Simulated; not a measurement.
# Computed properties of InCl

```yaml
crystal:
  lattice:
    - [2.16344, -6.10764, 0.00000]
    - [2.16344, 6.10764, 0.00000]
    - [0.00000, 0.00000, 4.43370]
  atoms:
    - { symbol: In, position: [0.39030, 0.60970, 0.75000] }
    - { symbol: In, position: [0.60970, 0.39030, 0.25000] }
    - { symbol: Cl, position: [0.84043, 0.15957, 0.25000] }
    - { symbol: Cl, position: [0.15957, 0.84043, 0.75000] }
```

Atom numbers follow the list: In1, In2, Cl3, Cl4.

Conventional cell: a = 4.327 Å, b = 12.215 Å, c = 4.434 Å, α = 90.00°, β = 90.00°, γ = 90.00°. In (atom 1) has 5 Cl at 2.82 to 3.16 Å as nearest neighbours. Cl (atom 3) is surrounded by 5 In at 2.82 to 3.16 Å.

The cell is the one relaxed in the Materials Project (mp-571555), not relaxed further here; entries there can be hypothetical.

No spin–orbit coupling, which matters for the heavy atoms here.

All numbers are computed: DFT, r2SCAN, all-electron LAPW, scalar-relativistic; DFT, r2SCAN, PAW with the program's default frozen-core files, scalar-relativistic; DFT, r2SCAN, all-electron PAW with datasets made for the crystal, scalar-relativistic.

For LAPW: a Γ-centred 6×6×6 k mesh, Fermi–Dirac smearing of 0.03 eV, basis error target 1 meV/atom, no spin polarisation. PAW takes a cutoff of 500 eV at this cell (files made with PBE, cores remade for this functional). The crystal-made all-electron datasets (AE datasets) take a cutoff of 240 eV at this cell. The runs share mesh, smearing and spin set-up. Values come from LAPW unless marked.

No spin–orbit coupling: at heavy atoms the gradients can be off by tens of per cent for that reason.

```
Band gap                                    : 1.34 eV
Field gradients Vzz (crystal-made datasets) : In1 -7.42 (η = 0.46), Cl3 0.90 (η = 0.54) in 10²¹ V/m²
Largest force                               : 0.034 eV/Å on In1
Bader charges (from the PAW run)            : In1 +0.75, Cl3 -0.75 e
Volume per atom                             : 29.29 Å³
Pressure at this cell                       : 0.01 GPa
```

Q: Give the computed value. Smallest direct gap on the path.

A: 1.55 eV.

Q: Predict this quantity. Stress xx, yy, zz (compression positive).

A: -0.07, 0.09, 0.01 GPa.

Q: Give the computed value. Löwdin charges (with 0.07 e of the cell spilling out of the atomic basis, so their sizes and signs hang on that basis).

A: In1 0.31, Cl3 -0.28 e.

Run times: 3 timed runs behind this (inputs of 4 atoms) needed 55 to 69 s of wall time each, on one thread (processor not recorded). Launch command: `dft run input.yaml --threads 1 --pin off --max-ram 3072MiB --backend cpu --events-out ev --progress --plain --runs-dir out`. The program was a development build.
